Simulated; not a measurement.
# CdNi3N: a trial structure relaxed, part 2 of 2

Where does CdNi3N go from the start given, structure reported for this formula (Pm-3m, No. 221)?

DFT PBE, scalar-relativistic, plane waves, PAW.

### Step 4. Variant: mp_grid.shift [0.5, 0.5, 0.5]

Input file input.yaml:

```yaml
crystal:
  lattice:
    - [3.8564360952, 0.0, 0.0]
    - [0.0, 3.8564360952, 0.0]
    - [0.0, 0.0, 3.8564360952]
  atoms:
    - { symbol: Cd, position: [0.0, 0.0, 0.0] }
    - { symbol: Ni, position: [0.0, 0.5, 0.5] }
    - { symbol: Ni, position: [0.5, 0.0, 0.5] }
    - { symbol: Ni, position: [0.5, 0.5, 0.0] }
    - { symbol: "N", position: [0.5, 0.5, 0.5] }
basis:
  ecutwfc: 420
kpoints:
  mp_grid: { grid: [10, 10, 10], shift: [0.5, 0.5, 0.5] }
hamiltonian:
  xc: pbe
scf:
  occupations: { method: gaussian, width: 0.1 }
output:
  forces: true
  eigenvalues: true
  stress: true
```

Launch:

```
dft run input.yaml --threads 1 --pin off --max-ram 2560MiB --backend cpu --events-out ev --progress --plain --runs-dir out
```

Standard output, cut to the lines that bear on the results:

```text
Warning: RAYON_NUM_THREADS=1 ignored (pool sized by the plan → 1); use --threads N
[...]
Pseudopotentials: kind: paw
Pseudopotential: Cd, paw, valence charge 20, recommended cutoff 420 eV (normal), Cd.paw
Pseudopotential: Ni, paw, valence charge 18, recommended cutoff 420 eV (normal), Ni.paw
Pseudopotential: N, paw, valence charge 5, recommended cutoff 420 eV (normal), N.paw
Functional definition: PBE
[...]
Crystal: 5 atoms, lattice volume = 57.353 Å³
Basis set: ecut = 420 eV, 1141 PW (Γ), exchange–correlation on 54×54×54 points (8 copies of the dense FFT grid, shifted against one another)
Bands: 48, of which v1, the nominal top of the filled ones, is band 40 counted from 1 (39 counted from 0)
Symmetry: 48 space group operations
Space group: Pm-3m (ITA 221), of the structure as read, at distance tolerance 3.9e-5 Å
k-points: 35 of 1000
[...]
SCF iter   1: F=—  HF=-26157.917680 eV  |F-HF|=—  |Δ(HF+E_count)|=         —  Δρ=4.75e-3  dr2=1.05e-2  ethr=1.77e-3  ⟨swp⟩=6.0  Hψ=5368  notcnv=0  defer=19
[...]
SCF iter   7: F=-26157.916139 eV  HF=-26157.916139 eV  |F-HF|=1.59e-8  |Δ(HF+E_count)|=   4.47e-8  Δρ=8.94e-6  dr2=3.05e-8  ethr=1.27e-10  ⟨swp⟩=8.1  Hψ=7084  notcnv=0
[...]
SCF converged after 7 iterations
Free energy (F): -26157.916139 eV
[...]
E sigma→0 (E₀):  -26157.908432 eV
Entropy (-TS):   -0.015414 eV (-3.083 meV/atom)
Fermi energy:    17.261326 eV
[...]
--- Forces (eV/Å), atoms counted from 1 ---
  atom   1  Cd     0.00000000    -0.00000000     0.00000000
  atom   2  Ni     0.00000000     0.00000000     0.00000000
  atom   3  Ni    -0.00000000    -0.00000000     0.00000000
  atom   4  Ni    -0.00000000     0.00000000    -0.00000000
  atom   5  N      0.00000000    -0.00000000    -0.00000000
[...]
--- Stress (GPa, compression-positive) ---
        0.033231      -0.000000       0.000000
       -0.000000       0.033231       0.000000
        0.000000       0.000000       0.033231
  P = ⅓ Tr σ = 0.0332 GPa (0.332 kbar)
--- Band table (eV; the first three rows and the last of 35) ---
[...]
```

Run time: 15 s. Hardware: 1 thread of Intel Xeon at 2.50GHz (Skylake/Cascade Lake), shared host; peak memory 0.4 GiB.

| run | ending | energy change | pressure (GPa) | gap (eV) | force (eV/Å) | cycles | time |
| --- | --- | --- | --- | --- | --- | --- | --- |
| step 3 | converged | 0 | 0.0 | 0.00 | 0.00 | - | 2.1 min |
| variant | converged | +0.5 meV/atom | 0.0 | 0.00 | 0.00 | 7 | 15 s |

Changing the k-point mesh leaves the energy as it was (+0.5 meV/atom).

### Step 5. Results

What follows sums up all 2 parts. Changes of volume or cell count from the first structure of part 1.

Formation energies count from the elements, computed with the same settings in runs not shown here.

| quantity | value |
| --- | --- |
| cell | a = 3.856 Å, b = 3.856 Å, c = 3.856 Å, α = 90.00°, β = 90.00°, γ = 90.00° |
| space group | Pm-3m (No. 221) |
| volume | 11.47 Å³/atom |
| gap on the mesh | none (metal) |
| formation energy from the elements | -0.057 eV/atom |

The space group stayed Pm-3m, and from the first guess the volume went from 11.40 to 11.47 Å³/atom. With -0.06 eV/atom it lies under the elements, which doesn't yet make it stable against other compounds of them. A spin-polarised run here lost its starting moments, which speaks against magnetism, though one start doesn't rule it out.
